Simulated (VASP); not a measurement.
A run of VASP 6.6.1 is set up as follows.

Contents of INCAR:

```
PREC = Accurate ; ENCUT = 520
EDIFF = 1E-6 ; ISMEAR = 1
SIGMA = 0.027 ; LREAL = False
LASPH = True ; NELM = 100
ALGO = Normal ; ISIF = 2
LWAVE = False ; LCHARG = False
GGA = RP ; NBANDS = 25
```

The input KPOINTS:

```
Automatic mesh
0
Gamma
  6 6 4
```

Contents of POSCAR:

```
SrGa2
1.0
    4.3078587094      0.0000000000      0.0000000000
   -2.1539293547      3.7307150782      0.0000000000
    0.0000000000      0.0000000000      4.8005442900
Sr Ga
1 2
Direct
    0.0000000000      0.0000000000      0.0000000000
    0.3333333333      0.6666666667      0.5000000000
    0.6666666667      0.3333333333      0.5000000000
```

Potentials or basis: VASP PAW PBE potentials, release 64 (Sr_sv, Ga_d).

Run with:

```sh
$ cat potpaw_PBE.64/Sr_sv/POTCAR potpaw_PBE.64/Ga_d/POTCAR > POTCAR
$ mpirun -np 1 vasp_std > vasp.out
```

Task: Predict the pressure.

Result: 3.0 GPa.

Task: Predict the band gap on the k mesh.

Result: None (metal or under the smearing width).

Stress tensor (GPa, compression positive):
```
3.40 0.00 0.00
0.00 3.40 0.00
0.00 0.00 2.13
```

Caveat: the PAW data sets were made with another functional, which shifts forces and pressure a little.

Timing: the RPBE single point behind this (3 atoms in its input) took 20 s of wall time on one MPI rank of Intel Xeon 6975P-C (Granite Rapids). The host was shared, so the time is rough.
